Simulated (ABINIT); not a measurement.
The system is TlCl.

```xyz
2
Lattice="3.8340 0.0000 0.0000 0.0000 3.8340 0.0000 0.0000 0.0000 3.8340" Properties=species:S:1:pos:R:3 pbc="T T T"
Tl    0.0000    0.0000    0.0000
Cl    1.9170    1.9170    1.9170
```

Base run:

* Program: ABINIT 10.8.3 (patched build)
* Functional: PBE
* Potentials or basis: JTH PAW PBE v2.0
* Cutoff: 680 eV
* k mesh: 9 × 9 × 9
* Occupations: fermi-dirac, width 0.05 eV
* Spin: no spin polarisation

Its results: band gap on the k mesh 2.37 eV, direct; pressure 0.9 GPa.

Problem. The run is repeated on the same cell with these changes: k mesh from 9 × 9 × 9 to 3 × 3 × 3. What comes out?

Solution. Band gap on the k mesh 3.97 eV, direct; pressure 0.8 GPa.

Caveats: some runs use coarse meshes; spin-orbit coupling is left out, which as a rule narrows the gap of such compounds by several tenths of an eV; an odd mesh through Γ misses points on the zone boundary, where band edges often lie.

Of two timed runs behind this (PBE single point; inputs of 2 atoms), the shorter took 9.7 s of wall time and the longer 45 s, on one thread of Arm Neoverse V1. Launch command: `abinit run.abi > log 2>&1`. The hosts were shared with other jobs, which can slow a run.
